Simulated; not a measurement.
## TaInSe$_{2}$: all-electron results

```
Ta In Se
1.0
     3.44098    0.00000    0.00000
    -1.72049    2.97998    0.00000
     0.00000    0.00000    9.34790
Ta In Se
1 1 2
Direct
  0.66667 0.33333 0.50000
  0.33333 0.66667 0.00000
  0.33333 0.66667 0.67708
  0.33333 0.66667 0.32292
```

Atoms are numbered in the order listed.

Structure from Materials Project entry mp-999136 (possibly hypothetical), not relaxed further.

Spin–orbit coupling is left out, though it moves levels of the heavy atoms by tenths of an eV or more.

All numbers are computed: DFT, PBEsol, all-electron LAPW, scalar-relativistic; DFT, PBEsol, PAW with the program's default frozen-core files, scalar-relativistic.

For LAPW: a Γ-centred 11×11×4 k mesh, Fermi–Dirac smearing of 0.03 eV, basis error target 1 meV/atom, no spin polarisation. PAW takes a cutoff of 420 eV at this cell (files made with PBE, cores remade for this functional). The runs share mesh, smearing and spin set-up. Values come from LAPW unless marked.

```json
{"Pressure at this cell": "-2.17 GPa", "Band gap": "none: bands cross the Fermi level, a metal", "Stress xx, yy, zz (compression positive)": "-2.52, -2.52, -1.47 GPa", "Largest force": "0.037 eV/Å on Se3", "Density of states at the Fermi level (0.2 eV bin)": "1.32 states/eV per cell", "Löwdin charges (with 0.19 e of the cell spilling out of the atomic basis, so their sizes and signs hang on that basis)": "Ta1 0.35, In2 0.02, Se3 -0.09 e", "Bader charges (from the PAW run)": "Ta1 +1.39, In2 +0.27, Se3 -0.83 e", "Volume per atom": "23.96 Å³"}
```

Timing: of two timed runs behind this (inputs of 4 atoms), the shorter took 61 s of wall time and the longer 4.6 min, on one thread (processor not recorded). The program was a development build.
